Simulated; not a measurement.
## MnGa: how the free axis answers a strain

MnGa, P4/mmm, a = 2.672 Å, c = 3.576 Å. The structure is a Materials Project entry; whether it is the stable form wasn't checked. The program: PBEsol, PAW, 420 eV, Γ-centred 16×16×12 mesh on 2 atoms, Gaussian smearing 0.10 eV; collinear spin, largest moment 2.4 μB. Series: biaxial strain in the a-b plane, c and atoms relaxed; x is the strain in per cent. y is the change of c in per cent of 3.575 Å.

```tsv
x (%)	y (%)
-2.0	2.32
-1.0	?
0.0	0.00
1.0	-1.26
2.0	-2.59
```

Question: Fit y = c1 x + c2 x² to the other rows, say what c1 measures, and predict the missing y.

Answer: Least squares on the rows shown. y = −1.227 x − 0.03372 x². With no stress along c, c1 = −2C13/C33 = -1.227. At x = -1.0 the fit asked for gives 1.19 %. The run gave 1.22 %, so the fit is 0.03 % too low, a small miss on the scale of the series.

Only parallel moments were tried here.

Wall times with 2 atoms in the input, where recorded: PBEsol single point, 25 s; PBEsol cell relaxation (4 runs), 80 to 98 s each. They ran on one thread (processor not recorded). Each time covers all that its run computed. The program was a development build.
